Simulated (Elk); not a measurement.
Files that Elk wrote for TiBr2, in atomic units. All numbers below come from DFT, PBE, all-electron APW+lo, Dirac cores, scalar-relativistic bands in Elk 11.2.3 with local patches.

```
CELL_PARAMETERS angstrom
3.88138 0.00000 0.00000
-1.94069 3.36138 0.00000
0.00000 0.00000 6.42353
ATOMIC_POSITIONS crystal
Ti 0.00000 0.00000 0.00000
Br 0.33333 0.66667 0.23488
Br 0.66667 0.33333 0.76512
```

The cell is the one relaxed in the Materials Project (mp-27785), not relaxed further here; entries there can be hypothetical.

Numerical set-up: a Γ-centred 9×9×5 k mesh, Fermi–Dirac smearing of 0.0544 eV, R·Kmax = 8 on the mean sphere radius, lmax = 10, spin-polarised from start moments Ti1 up, ending with a cell moment of 2.00 μB; no run of a second program bears this one out, and levels, gaps and moments can depend on Elk's basis and start.

LINENGY.OUT

```
Species : 1 (Ti), atom : 1
 APW functions :
  l = 0, energy derivative = 0 :   0.1500000000    
  l = 1, energy derivative = 0 :   0.1500000000    
  l = 2, energy derivative = 0 :   0.1500000000    
  l = 3, energy derivative = 0 :   0.1500000000    
  l = 4, energy derivative = 0 :   0.1500000000    
  l = 5, energy derivative = 0 :   0.1500000000    
  l = 6, energy derivative = 0 :   0.1500000000    
  l = 7, energy derivative = 0 :   0.1500000000    
  l = 8, energy derivative = 0 :   0.1500000000    
  l = 9, energy derivative = 0 :   0.1500000000    
  l = 10, energy derivative = 0 :   0.1500000000    
 local-orbital functions :
  l.o. = 1, l = 0, energy derivative = 0 :   0.1500000000    
  l.o. = 1, l = 0, energy derivative = 1 :   0.1500000000    
  l.o. = 2, l = 1, energy derivative = 0 :   0.1500000000    
  l.o. = 2, l = 1, energy derivative = 1 :   0.1500000000    
  l.o. = 3, l = 2, energy derivative = 0 :   0.1500000000    
  l.o. = 3, l = 2, energy derivative = 1 :   0.1500000000    
  l.o. = 4, l = 0, energy derivative = 0 :   0.1500000000    
  l.o. = 4, l = 0, energy derivative = 0 :   -1.930395473    
  l.o. = 5, l = 1, energy derivative = 0 :   0.1500000000    
  l.o. = 5, l = 1, energy derivative = 0 :   -1.055793704    
  l.o. = 6, l = 2, energy derivative = 0 :   0.1500000000    
  l.o. = 6, l = 2, energy derivative = 1 :   0.1500000000    
  l.o. = 6, l = 2, energy derivative = 2 :   0.1500000000    
Species : 2 (Br), atom : 1
 APW functions :
  l = 0, energy derivative = 0 :   0.1500000000    
  l = 1, energy derivative = 0 :   0.1500000000    
  l = 2, energy derivative = 0 :   0.1500000000    
  l = 3, energy derivative = 0 :   0.1500000000    
  l = 4, energy derivative = 0 :   0.1500000000    
  l = 5, energy derivative = 0 :   0.1500000000    
  l = 6, energy derivative = 0 :   0.1500000000    
  l = 7, energy derivative = 0 :   0.1500000000    
  l = 8, energy derivative = 0 :   0.1500000000    
  l = 9, energy derivative = 0 :   0.1500000000    
  l = 10, energy derivative = 0 :   0.1500000000    
 local-orbital functions :
  l.o. = 1, l = 0, energy derivative = 0 :   0.1500000000    
  l.o. = 1, l = 0, energy derivative = 1 :   0.1500000000    
  l.o. = 2, l = 1, energy derivative = 0 :   0.1500000000    
  l.o. = 2, l = 1, energy derivative = 1 :   0.1500000000    
  l.o. = 3, l = 2, energy derivative = 0 :   0.1500000000    
  l.o. = 3, l = 2, energy derivative = 1 :   0.1500000000    
  l.o. = 4, l = 2, energy derivative = 0 :   0.1500000000    
  l.o. = 4, l = 2, energy derivative = 0 :   -2.123073028    
  l.o. = 5, l = 0, energy derivative = 0 :   0.1500000000    
  l.o. = 5, l = 0, energy derivative = 0 :  -0.3250620024    
  l.o. = 6, l = 2, energy derivative = 0 :   0.1500000000    
  l.o. = 6, l = 2, energy derivative = 1 :   0.1500000000    
  l.o. = 6, l = 2, energy derivative = 2 :   0.1500000000    
Species : 2 (Br), atom : 2
 APW functions :
  l = 0, energy derivative = 0 :   0.1500000000    
  l = 1, energy derivative = 0 :   0.1500000000    
  l = 2, energy derivative = 0 :   0.1500000000    
  l = 3, energy derivative = 0 :   0.1500000000    
  l = 4, energy derivative = 0 :   0.1500000000    
  l = 5, energy derivative = 0 :   0.1500000000    
  l = 6, energy derivative = 0 :   0.1500000000    
  l = 7, energy derivative = 0 :   0.1500000000    
  l = 8, energy derivative = 0 :   0.1500000000    
  l = 9, energy derivative = 0 :   0.1500000000    
  l = 10, energy derivative = 0 :   0.1500000000    
 local-orbital functions :
  l.o. = 1, l = 0, energy derivative = 0 :   0.1500000000    
  l.o. = 1, l = 0, energy derivative = 1 :   0.1500000000    
  l.o. = 2, l = 1, energy derivative = 0 :   0.1500000000    
  l.o. = 2, l = 1, energy derivative = 1 :   0.1500000000    
  l.o. = 3, l = 2, energy derivative = 0 :   0.1500000000    
  l.o. = 3, l = 2, energy derivative = 1 :   0.1500000000    
  l.o. = 4, l = 2, energy derivative = 0 :   0.1500000000    
  l.o. = 4, l = 2, energy derivative = 0 :   -2.123073028    
  l.o. = 5, l = 0, energy derivative = 0 :   0.1500000000    
  l.o. = 5, l = 0, energy derivative = 0 :  -0.3250620024    
  l.o. = 6, l = 2, energy derivative = 0 :   0.1500000000    
  l.o. = 6, l = 2, energy derivative = 1 :   0.1500000000    
  l.o. = 6, l = 2, energy derivative = 2 :   0.1500000000
```

EFG.OUT

```
(electric field gradient tensor is in Cartesian coordinates)
Species :    1 (Ti), atom :    1
 EFG tensor :
  0.2913240627E-01  0.2445544236E-12 -0.1914309853E-12
  0.2445544236E-12  0.2913240627E-01  0.2075986257E-12
 -0.1914309853E-12  0.2075986257E-12 -0.5826481254E-01
 trace :  -0.6036837696E-15
 eigenvalues :
 -0.5826481254E-01  0.2913240627E-01  0.2913240627E-01
Species :    2 (Br), atom :    1
 EFG tensor :
 -0.1461053577      0.4760021859E-13 -0.6990773005E-13
  0.4760021859E-13 -0.1461053577      0.7288590178E-13
 -0.6990773005E-13  0.7288590178E-13  0.2922107154    
 trace :   0.1221245327E-14
 eigenvalues :
 -0.1461053577     -0.1461053577      0.2922107154    
Species :    2 (Br), atom :    2
 EFG tensor :
 -0.1461053577      0.4756114378E-13 -0.6992979722E-13
  0.4756114378E-13 -0.1461053577      0.7288346852E-13
 -0.6992979722E-13  0.7288346852E-13  0.2922107154    
 trace :  -0.1831867991E-14
 eigenvalues :
 -0.1461053577     -0.1461053577      0.2922107154
```

LSJ.OUT

```
Expectation values are computed only over the muffin-tin
Species : 1 (Ti)
 atom : 1
  L :  -0.3812484840E-17  0.1301623764E-18 -0.8897424660E-15
  S :    0.000000000       0.000000000      0.7816698714    
  J :  -0.3812484840E-17  0.1301623764E-18  0.7816698714    
Species : 2 (Br)
 atom : 1
  L :  -0.3306383614E-18  0.3549314230E-19  0.8269159148E-19
  S :    0.000000000       0.000000000     -0.8834509620E-03
  J :  -0.3306383614E-18  0.3549314230E-19 -0.8834509620E-03
 atom : 2
  L :  -0.3306383614E-18  0.3549314230E-19  0.8057400911E-19
  S :    0.000000000       0.000000000     -0.8834509620E-03
  J :  -0.3306383614E-18  0.3549314230E-19 -0.8834509620E-03
```

**Question.** Convert the first atom's largest eigenvalue in EFG.OUT to Vzz in SI units.

**Answer.** Elk prints second derivatives of an electron's potential energy, so Vzz = −(-0.0583) × 9.7174×10²¹ V/m² = 0.57×10²¹ V/m².

The Elk run behind this (3 atoms in its input) needed 6.1 min of wall time on one thread (processor not recorded).
